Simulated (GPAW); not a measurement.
Crystal: Au.

```
CELL_PARAMETERS angstrom
0.00000 2.03500 2.03500
2.03500 0.00000 2.03500
2.03500 2.03500 0.00000
ATOMIC_POSITIONS crystal
Au 0.00000 0.00000 0.00000
```

```yaml
Program: GPAW 26.7.0
Task: relaxation of cell and atoms
Functional: revPBE
Potentials_or_basis: the program's PAW data sets (release 1.2.1) made for this functional
Cutoff: 600 eV
Basis: pw
k_mesh: 11 × 11 × 11
Occupations: fermi-dirac, width 0.05 eV
Spin: no spin polarisation
```

At the start: pressure 16.1 GPa; volume 16.85 Å³/atom.

**Question.** Where does the relaxation end?

**Answer.** Over 16 steps the energy falls by 76.7 meV/atom and the volume is 18.53 Å³/atom (+9.9 %); space group Fm-3m (No. 225, to 0.05 Å).

Step by step:
| step | energy change (eV) | largest force (eV/Å) | pressure (GPa) | volume (Å³) |
| --- | --- | --- | --- | --- |
| 1 | 0.0000 | 0.0000 | 16.07 | 16.85 |
| 2 | -0.0608 | 0.0000 | 6.47 | 17.73 |
| 3 | -0.0716 | 0.0000 | -3.15 | 19.06 |
| 4 | -0.0726 | 0.0000 | -2.85 | 19.01 |
| 5 | -0.0742 | 0.0000 | -2.27 | 18.90 |
| 6 | -0.0758 | 0.0000 | -1.43 | 18.77 |
| 7 | -0.0767 | 0.0000 | -0.40 | 18.61 |
| 8 | -0.0765 | 0.0000 | 0.74 | 18.44 |
| 9 | -0.0765 | 0.0000 | 0.71 | 18.44 |
| 10 | -0.0765 | 0.0000 | 0.67 | 18.45 |
| 11 | -0.0765 | 0.0000 | 0.61 | 18.46 |
| 12 | -0.0766 | 0.0000 | 0.54 | 18.47 |
| 13 | -0.0766 | 0.0000 | 0.45 | 18.48 |
| 14 | -0.0767 | 0.0000 | 0.34 | 18.50 |
| 15 | -0.0767 | 0.0000 | 0.23 | 18.51 |
| 16 | -0.0767 | 0.0000 | 0.10 | 18.53 |

Final structure:
```
Au
1.0
     0.00000    2.10032    2.10032
     2.10032    0.00000    2.10032
     2.10032    2.10032    0.00000
Au
1
Direct
  0.00000 0.00000 0.00000
```

Caveat: with this Au data set, volumes or pressures lay over 1.5 % or 2 GPa off other programs in two to four cells of ten; the real-space grid changes only in steps as the cell moves.

Timing: the revPBE cell relaxation behind this took 2.3 min of wall time on one thread of Arm Neoverse V1. The host was shared, so the time is rough.
